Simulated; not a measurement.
Li2S with an Li vacancy: a ladder of calculations

Cell of run 1: a supercell of Li2S (antifluorite type, Fm-3m) built from a structure deposited in the COD (the entry's cell lengths or inner coordinates differ somewhat from later room-temperature determinations), with all atoms left at the host's positions.

Space group F-43m (No. 216); a = 11.3780 Å.

| site | Wyckoff | site symmetry | x | y | z |
| --- | --- | --- | --- | --- | --- |
| Li1 | 24g | 2.mm | 0.7500 | 0.0000 | 0.7500 |
| Li7 | 4b | -43m | 0.0000 | 0.5000 | 0.0000 |
| Li8 | 4d | -43m | 0.7500 | 0.7500 | 0.7500 |
| Li9 | 24f | 2.mm | 0.0000 | 0.7500 | 0.0000 |
| Li15 | 4c | -43m | 0.2500 | 0.2500 | 0.2500 |
| S16 | 16e | .3m | 0.3750 | 0.1250 | 0.3750 |
| S19 | 16e | .3m | 0.8750 | 0.8750 | 0.6250 |

One atom of each set is listed; the run and its k-mesh use a cell of 23 atoms with edges of 8.05, 8.05, 8.05 Å.

Relaxed positions (PBE, cell held):

Li1 (0.7500, 0.0036, 0.7500)
Li7 (0.0000, 0.5000, 0.0000)
Li8 (0.7500, 0.7500, 0.7500)
Li9 (0.0000, 0.7638, 0.0000)
Li15 (0.2500, 0.2500, 0.2500)
S16 (0.3715, 0.1285, 0.3715)
S19 (0.8748, 0.8748, 0.6252)

All runs are DFT with the program (plane waves and PAW, scalar-relativistic unless spin–orbit coupling is named, Γ-centred meshes, Fermi–Dirac smearing where given) in this cell, at cell charge -1.

Run 1: PBE, atoms at the host's positions; 420 eV, 3×3×3 k-points, smearing 0.01 eV.
Run 2: PBE, atoms relaxed; 420 eV, 3×3×3 k-points, smearing 0.01 eV.
Run 3: r2SCAN, at the relaxed atoms; 500 eV, 3×3×3 k-points, smearing 0.01 eV.

| run | S16 V_zz (η) | S19 V_zz (η) |
| --- | --- | --- |
| 1 | -3.13 (0.00) | 0.79 (0.00) |

The results of the other runs, out of order. V_zz in 10²¹ V/m²; 2 of the 7 sets of like atoms are followed.

```json
{"result": "A", "S16 V_zz (η)": "-2.01 (0.00)", "S19 V_zz (η)": "-0.42 (0.00)"}
{"result": "B", "S16 V_zz (η)": "-2.20 (0.00)", "S19 V_zz (η)": "-0.43 (0.00)"}
```

**Question.** Which result belongs to which run?

**Answer.** A is run 3, B is run 2. Taken one at a time, the positions of the atoms (as given or relaxed) move the tensors on these sites by up to 1.22 (largest principal value of the change, on S19), the functional (r2SCAN with its higher cutoff) by 0.19 (S16).

The defect repeats with the cell of 23 atoms, so it feels its images: sites between two images don't show the values beside a lone defect, and zeros or small values of η there can come from the images' arrangement. A uniform background compensates the cell's charge. In run 1 the atoms aren't at the calculated equilibrium (largest force 0.46 eV/Å).

Cost: 3 timed runs behind this (inputs of 23 atoms) needed 13 to 30 s of wall time each, on one thread of Arm Neoverse V2. Launch command: `dft run input.yaml --threads 1 --pin off --max-ram 2560MiB --backend cpu --events-out ev --progress --plain --runs-dir out`. The machines were shared with other jobs. The program was a development build.
